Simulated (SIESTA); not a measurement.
A run of SIESTA 5.4.2 is set up as follows.

TaSiGe.fdf

```
SystemName                      TaSiGe
SystemLabel                     TaSiGe
NumberOfSpecies                 3
NumberOfAtoms                   9
%block ChemicalSpeciesLabel
  1  73 Ta
  2  32 Ge
  3  14 Si
%endblock ChemicalSpeciesLabel

LatticeConstant                 1.0 Ang
%block LatticeVectors
     4.9106310815     0.0000000000     0.0000000000
    -2.4553155407     4.2527312652     0.0000000000
     0.0000000000     0.0000000000     6.7006390000
%endblock LatticeVectors
AtomicCoordinatesFormat         Fractional
%block AtomicCoordinatesAndAtomicSpecies
     0.8314760000     0.6629520000     0.8333333333  1  Ta
     0.8314760000     0.1685240000     0.1666666667  1  Ta
     0.3370480000     0.1685240000     0.5000000000  1  Ta
     0.1718450000     0.3436900000     0.8333333333  2  Ge
     0.1718450000     0.8281550000     0.1666666667  2  Ge
     0.6563100000     0.8281550000     0.5000000000  2  Ge
     0.4956335000     0.9912670000     0.8333333333  3  Si
     0.4956335000     0.5043665000     0.1666666667  3  Si
     0.0087330000     0.5043665000     0.5000000000  3  Si
%endblock AtomicCoordinatesAndAtomicSpecies

%block kgrid.MonkhorstPack
    6   0   0  0.0
    0   6   0  0.0
    0   0   4  0.0
%endblock kgrid.MonkhorstPack
XC.Functional                   GGA
XC.Authors                      PBEsol
PAO.BasisSize                   DZP
PAO.EnergyShift                 0.003 Ry
Mesh.Cutoff                     800 Ry
OccupationFunction              FD
ElectronicTemperature           0.05 eV
MaxSCFIterations                120
SCF.MustConverge                false
SCF.Mixer.Method                Pulay
SCF.Mixer.Weight                0.25
SCF.Mixer.History               8
SCF.DM.Tolerance                5.0e-05
SCF.H.Tolerance                 1.0e-03 eV
WriteForces                     true
Charge.Mulliken                 end
BandLinesScale                  ReciprocalLatticeVectors
%block BandLines
    1    0.000000   0.000000   0.000000  \Gamma
   11    0.500000   0.000000   0.000000  M
    6    0.333333   0.333333   0.000000  K
   13    0.000000   0.000000   0.000000  \Gamma
    7    0.000000   0.000000   0.500000  A
   11    0.500000   0.000000   0.500000  L
    6    0.333333   0.333333   0.500000  H
   13    0.000000   0.000000   0.500000  A
    1    0.500000   0.000000   0.500000  L
    7    0.500000   0.000000   0.000000  M
    1    0.333333   0.333333   0.000000  K
    7    0.333333   0.333333   0.500000  H
%endblock BandLines
%block PAO.Basis
  Ta 5
  n=5 0 2
    3.138 0.000
  n=6 0 2
    7.687 0.000
  n=5 1 2
    3.782 0.000
  n=6 1 1
    7.687
  n=5 2 2
    7.138 0.000
  Ge 4
  n=4 0 2
    5.960 0.000
  n=4 1 2
    8.130 0.000
  n=3 2 2
    3.189 0.000
  n=4 2 1
    8.130
%endblock PAO.Basis
```

Potentials or basis: PseudoDojo 0.4 standard (PBEsol files), DZP (energy shift 0.003 Ry; two zetas on semicore shells).

The run is started by

```sh
$ siesta < TaSiGe.fdf > TaSiGe.out 2>&1
```

(1) What does it give for the pressure?

(2) What does it give for the band gap on the k mesh?

(3) What does it give for the largest force?

## Answers

(1) -3.9 GPa.

(2) none (metal or under the smearing width).

(3) 0.055 eV/Å.

Caveat: short orbitals over semicore shells can move pressures by several GPa; spin-orbit coupling is left out, which moves the levels of the heavy elements; the basis of atomic orbitals isn't converged, which shifts pressures, moduli and gaps.

The PBEsol band structure behind this (9 atoms in its input) took 5.3 min (wall time) on one thread of Intel Xeon 6975P-C (Granite Rapids). The host was shared, so the time is rough.
